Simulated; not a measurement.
All numbers below come from DFT PBE, scalar-relativistic, plane waves, PAW. All cells share a 420 eV cutoff and Γ-centred k meshes spaced at most about 0.3 Å⁻¹ (about 0.25 or finer for metals, 2π included). Spin is collinear.

Temperature and zero-point effects are left out.

Two forms of Mn2Co3Ge were relaxed alike.

A. (parallel moments up to 2.8 μB, with smaller opposite ones on Ge)

Space group R-3m:H (No. 166). a = 3.822 Å, b = 3.822 Å, c = 20.222 Å, α = 90.00°, β = 90.00°, γ = 120.00°
| atom | site | symmetry | x | y | z |
| --- | --- | --- | --- | --- | --- |
| Mn | 6c | 3m | 0.3333 | 0.6667 | 0.0513 |
| Ge | 3a | -3m | 0.0000 | 0.0000 | 0.0000 |
| Co | 6c | 3m | 0.0000 | 0.0000 | 0.1251 |
| Co | 3b | -3m | 0.3333 | 0.6667 | 0.1667 |

B. (parallel moments up to 0.6 μB)

Space group Cmmm (No. 65). a = 4.328 Å, b = 8.488 Å, c = 4.755 Å, α = 90.00°, β = 90.00°, γ = 90.00°
```csv
atom,site,symmetry,x,y,z
Mn,4k,mm2,0.0000,0.0000,0.7756
Ge,2b,mmm,0.5000,0.0000,0.0000
Co,4j,m2m,0.0000,0.7907,0.5000
Co,2c,mmm,0.5000,0.0000,0.5000
```

Question: Which form is favoured at zero pressure, and by what margin per atom?

Answer: A is lower, by 223 meV/atom. A has space group R-3m (No. 166), 14.2 Å³/atom and no gap on its mesh; B has space group Cmmm (No. 65), 14.6 Å³/atom and no gap. Counting Co or Mn atoms around Ge (for each partner element, those within 1.25 times its shortest distance or 1.15 times the sum of covalent radii, where it is the nearest in units of that sum or under 1.3), A has Ge 8 and B has Ge 6. Even the lower one lies +0.38 eV/atom against the reference forms of the elements (uncorrected), so neither is stable at this level. Both come from invented guesses. The lowest form computed isn't among them: it has space group P6_3/mmc (No. 194), 12.6 Å³/atom, is reached from a Materials Project cell and lies 0.40 eV/atom below the best shown.

The magnetic state reached may not be the lowest. Cells relaxed within their symmetry can be saddle points. Some structure types and database cells were kept out of the candidates from the start, so a known form may be missing.
